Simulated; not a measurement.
Structure: a 12-atom cell of Ca₂Sn (Pnma) from a materials database, at its r2SCAN minimum. It is orthorhombic, Pnma (No. 62); a = 7.909 Å, b = 5.080 Å, c = 9.520 Å in the conventional setting, 31.88 Å³ an atom. Ca has 4 Sn at 3.14–3.24 Å and 8 Ca at 3.72–3.84 Å; Ca has 5 Sn at 3.32–3.70 Å and 6 Ca at 3.72–3.84 Å; Sn has 9 Ca at 3.14–3.70 Å.

```xyz
12
Lattice="7.9094 0.0000 0.0000 0.0000 5.0800 0.0000 0.0000 0.0000 9.5204" Properties=species:S:1:pos:R:3 pbc="T T T"
Ca    6.6587    3.8100    4.0776
Ca    1.2508    1.2700    5.4428
Ca    2.7039    3.8100    0.6826
Ca    5.2055    1.2700    8.8378
Ca    7.7433    3.8100    7.7642
Ca    0.1662    1.2700    1.7562
Ca    3.7885    3.8100    6.5164
Ca    4.1209    1.2700    3.0040
Sn    1.9724    3.8100    3.7416
Sn    5.9370    1.2700    5.7788
Sn    5.9271    3.8100    1.0186
Sn    1.9823    1.2700    8.5019
```

The questions ask for values computed with a plane-wave code on this geometry. No magnetic order and no zero-point or thermal motion.

Given (4×6×4 mesh): The PBE gap is direct at Γ: 0.05 eV. (This is within a few times the smearing of 0.02 eV, so the filling near the edges can be smeared.)

Task: What does PBE+SOC give for the gap (4×6×4 mesh)?

Result: PBE+SOC gives a direct gap of 0.03 eV at Γ. (With 0.02 eV of smearing so small a gap leaves both edges partly filled, and it could close between the points sampled.) The gap differs by -0.02 eV from PBE's.

Task: Estimate the gap with r2SCAN on 4×6×4.

Result: The r2SCAN gap is direct at Γ: 0.28 eV. The gap differs by +0.23 eV from PBE's.

Task: How does the gap change from PBE to HSE06 (2×4×2)?

Result: With HSE06 the gap is 0.37 eV and direct, at Γ. The gap differs by +0.32 eV from PBE's.

Task: What do these levels agree on?

Result: Among these functionals the gap stays direct.

Only the levels marked +SOC include spin-orbit coupling.

The meshes of the hybrids are coarse, so their gaps aren't converged to the digits shown.

Gaps under 0.1 eV (PBE, PBE+SOC) can't be told from a closed one: the bands may be in normal order or already inverted, which a gap's size doesn't show.

Run times: 6 timed runs behind this (inputs of 12 atoms) needed 8.2 to 82 s of wall time each (median 37 s), on one NVIDIA H100 GPU, with 2 threads of AMD EPYC 7R13 (Zen 3). For example: r2SCAN single point, 8.2 s; PBE band structure, 8.6 s; PBE relaxation, 52 s; r2SCAN relaxation, 58 s; HSE06 single point, 82 s. Each time covers all that its run computed. The hosts were shared, and the program was a development build.
